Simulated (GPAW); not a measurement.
Crystal: MoSe2.

```
CELL_PARAMETERS angstrom
3.28800 0.00000 0.00000
-1.64400 2.84749 0.00000
0.00000 0.00000 12.90000
ATOMIC_POSITIONS crystal
Mo 0.66667 0.33333 0.75000
Mo 0.33333 0.66667 0.25000
Se 0.66667 0.33333 0.37500
Se 0.33333 0.66667 0.87500
Se 0.33333 0.66667 0.62500
Se 0.66667 0.33333 0.12500
```

* Program: GPAW 26.7.0
* Task: relaxation of cell and atoms
* Functional: PBE
* Dispersion: D3
* Potentials or basis: GPAW PAW data sets (gpaw-data 1.2.1)
* Cutoff: 600 eV
* Basis: pw
* k mesh: 6 × 6 × 2
* Occupations: fermi-dirac, width 0.05 eV
* Spin: no spin polarisation

At the start: pressure 5.3 GPa; volume 20.13 Å³/atom.

Where does the relaxation end?

Over 3 steps the energy falls by 21.0 meV/atom and the volume is 20.39 Å³/atom (+1.3 %); space group P6_3/mmc (No. 194, to 0.05 Å).

Step by step:
| step | energy change (eV) | largest force (eV/Å) | pressure (GPa) | volume (Å³) |
| --- | --- | --- | --- | --- |
| 1 | 0.0000 | 1.0852 | 5.32 | 120.78 |
| 2 | -0.0740 | 0.6862 | 3.26 | 121.36 |
| 3 | -0.1258 | 0.0478 | -0.02 | 122.33 |

Final structure:
```cif
data_structure
_symmetry_space_group_name_H-M 'P 1'
_symmetry_Int_Tables_number 1
_cell_length_a 3.2971
_cell_length_b 3.2971
_cell_length_c 12.9940
_cell_angle_alpha 90.000
_cell_angle_beta 90.000
_cell_angle_gamma 120.000
_cell_volume 122.33
loop_
_atom_site_label
_atom_site_type_symbol
_atom_site_fract_x
_atom_site_fract_y
_atom_site_fract_z
_atom_site_occupancy
Mo1 Mo 0.66667 0.33333 0.75000 1
Mo2 Mo 0.33333 0.66667 0.25000 1
Se1 Se 0.66667 0.33333 0.37827 1
Se2 Se 0.33333 0.66667 0.87827 1
Se3 Se 0.33333 0.66667 0.62173 1
Se4 Se 0.66667 0.33333 0.12173 1
```

Caveat: the k mesh is coarse; the real-space grid changes only in steps as the cell moves.

Cost: the PBE+D3 cell relaxation behind this (6 atoms in its input) needed 2.8 min of wall time on one thread of Arm Neoverse V1. The host was shared, so the time is rough.
